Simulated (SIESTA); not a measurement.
Runs of SIESTA 5.4.2 on Li2S. Symmetry: Fm-3m, No. 225, cubic system. The conventional cell has a = 5.689 Å, b = 5.689 Å, c = 5.689 Å, α = 90.00°, β = 90.00°, γ = 90.00°. S (site symmetry m-3m) is surrounded by 8 Li at 2.46 Å. Around Li (site symmetry -43m) lie 4 S at 2.46 Å. 

```tsv
task	level	potentials or basis	cell	k mesh	wannier functions	bands left out below	projections	wannier mesh	optimiser	energy shift	gap on the mesh (eV)	pressure (GPa)	V0 of scaled cells (Å³/atom)	B0 (GPa)
equation of state	PBEsol	PseudoDojo 0.4 standard (PBEsol files), DZP (energy shift 0.003 Ry; two zetas on semicore shells)	as given	8 × 8 × 8	-	-	-	-	-	0.003 Ry	-	-	(b)	(a)
equation of state	AM05	PseudoDojo 0.4 standard (PBEsol files), DZP (energy shift 0.002 Ry; radii capped at 9.5 bohr)	as given	8 × 8 × 8	-	-	-	-	-	0.002 Ry	-	-	15.79	36
band structure	PBE	PseudoDojo 0.4 standard (PBE files), TZP (energy shift 0.002 Ry; radii capped at 9.5 bohr)	as given	8 × 8 × 8	-	-	-	-	-	0.002 Ry	3.43	0.8	-	-
Wannier functions	PBE	PseudoDojo 0.4 standard (PBE files), DZP (energy shift 0.003 Ry; two zetas on semicore shells)	as given	6 × 6 × 6	3	3	["S:p"]	5 × 5 × 5	-	0.003 Ry	3.43	1.5	-	-
equation of state	PBE	PseudoDojo 0.4 standard (PBE files), DZP (energy shift 0.002 Ry; radii capped at 9.5 bohr)	as given	8 × 8 × 8	-	-	-	-	-	0.002 Ry	-	-	15.94	36
single point	PBE	PseudoDojo 0.4 standard (PBE files), DZP (energy shift 0.002 Ry; radii capped at 9.5 bohr)	as given	8 × 8 × 8	-	-	-	-	-	0.002 Ry	3.41	1.5	-	-
relaxation of cell and atoms	LDA	PseudoDojo 0.4 standard (LDA files), DZP (energy shift 0.002 Ry; radii capped at 9.5 bohr)	relaxed	8 × 8 × 8	-	-	-	-	Broyden	0.002 Ry	3.22	0.0	-	-
band structure	vdW-DF-cx	PseudoDojo 0.4 standard (PBE files), DZP (energy shift 0.003 Ry; two zetas on semicore shells)	as given	8 × 8 × 8	-	-	-	-	-	0.003 Ry	3.41	1.7	-	-
```

Alike in all rows: no spin polarisation; smearing fermi-dirac 0.05 eV; grid cutoff 800 Ry.

Fill in the values left out.

(a) 39; (b) 15.50.

Caveats: the basis of atomic orbitals isn't converged, which shifts pressures, moduli and gaps; semicore shells carry a single zeta, which can move pressures by several GPa and volumes by a few percent (some runs); the potentials were made for another functional, which shifts forces and pressure (some runs).

A k mesh can miss the band edges.

Not every run made on this cell is shown here.

Cost: 8 timed runs behind this (inputs of 3 atoms) needed 42 s to 4.9 min of wall time each (median 87 s), on one thread of various Arm Neoverse and Intel Xeon processors. For example: PBE single point, 42 s; PBE band structure, 48 s; vdW-DF-cx band structure, 48 s; AM05 equation of state, 4.1 min; PBE equation of state, 4.7 min; PBEsol equation of state, 4.9 min. This isn't a like-for-like benchmark. The hosts were shared with other jobs.
